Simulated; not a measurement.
CH2O on a (111) slab of ZnSe (F-43m (No. 216)), 4 planes, outer planes Zn (top) and Se (bottom), 1 a cell of 55.4 Å², relaxed and still whole (its atoms last):

```yaml
crystal:
  lattice:
    - [7.99728, 0.00000, 0.00000]
    - [-3.99864, 6.92585, 0.00000]
    - [0.00000, 0.00000, 23.66310]
  atoms:
    - { symbol: Se, position: [0.50000, 0.00000, 0.33808] }
    - { symbol: Se, position: [0.50000, 0.50000, 0.33808] }
    - { symbol: Se, position: [0.00000, 0.00000, 0.33808] }
    - { symbol: Se, position: [0.00000, 0.50000, 0.33808] }
    - { symbol: Zn, position: [0.16667, 0.83333, 0.37257] }
    - { symbol: Zn, position: [0.16667, 0.33333, 0.37257] }
    - { symbol: Zn, position: [0.66667, 0.83333, 0.37257] }
    - { symbol: Zn, position: [0.66667, 0.33333, 0.37257] }
    - { symbol: Se, position: [0.65672, 0.83391, 0.49021] }
    - { symbol: Se, position: [0.67996, 0.35496, 0.48180] }
    - { symbol: Se, position: [0.17667, 0.82708, 0.48963] }
    - { symbol: Se, position: [0.17996, 0.36210, 0.48491] }
    - { symbol: Zn, position: [0.34484, 0.68538, 0.43433] }
    - { symbol: Zn, position: [0.33270, 0.16980, 0.48816] }
    - { symbol: Zn, position: [0.85138, 0.70122, 0.45764] }
    - { symbol: Zn, position: [0.84088, 0.17157, 0.47129] }
    - { symbol: C, position: [0.43928, 0.37159, 0.60776] }
    - { symbol: O, position: [0.35439, 0.20497, 0.59148] }
    - { symbol: H, position: [0.50141, 0.49589, 0.57806] }
    - { symbol: H, position: [0.45728, 0.40515, 0.65364] }
```

Method: DFT PBE+D3(BJ), scalar-relativistic, plane waves, PAW. Plane waves to 420 eV, a k mesh through Γ of 2×2×1 on the computed 20-atom cell and Gaussian smearing (0.05 eV); no spin polarisation. The cell repeats along c with a dipole correction in the vacuum.

It binds with 0.32 eV a molecule against the clean slab and the free molecule (no zero-point or thermal terms); its shortest contact is O–Zn 2.46 Å. Take first-order desorption with no barrier to adsorption, no reaction on the face and an assumed prefactor of 10^13 s⁻¹.

(1) How long does a molecule stay at 573 K?

(2) Where does its peak lie in a desorption experiment heated at 1 K/s?

(3) Is this physisorption or chemisorption?

The clean reference is an ideal cut relaxed in this small cell. Real faces with dangling bonds reconstruct or are passivated, and a lower clean face would weaken the binding, shorten τ and lower T_p.

Results:

(1) τ = ν⁻¹·exp(E/k_BT) with k_BT = 0.0494 eV: E/k_BT = 6.5, so τ ≈ 7×10^-11 s. At about one hit a site a second (10⁻⁶ mbar) the coverage is near τ × 1 s⁻¹, so a layer needs more than atmospheric pressure.

(2) The peak obeys E/(k_B·T_p²) = (ν/β)·exp(−E/k_BT_p). Solving gives T_p ≈ 119 K (E/k_BT_p = 31.3). An error of 0.1 eV in E moves it by about 37 K, and larger molecules have larger prefactors, which lowers it.

(3) The tightest contact, O–Zn 2.46 Å, is 1.31 times the sum of covalent radii, and deformation and lateral interaction add up to +0.10 eV; about 0.03 e cross the plane between them. It lies between the two: closer or more distorted than a van der Waals contact, longer than a covalent bond.

Wall time of the runs, where recorded: PBE+D3(BJ) single point (3 runs, 4 to 20 atoms), 1.4 to 9.2 s each; PBE+D3(BJ) cell relaxation (2 atoms), 17 s; PBE+D3(BJ) relaxation (4 runs, 4 to 20 atoms), 18 s to 11 min each. They ran on 4 threads of various Intel Xeon processors. Launch command of the longest: `dft run input.yaml --threads 4 --pin off --max-ram 10240MiB --backend cpu --events-out ev --progress --plain --runs-dir out`. Each time covers all that its run computed. The hosts were shared, and the program was a development build.
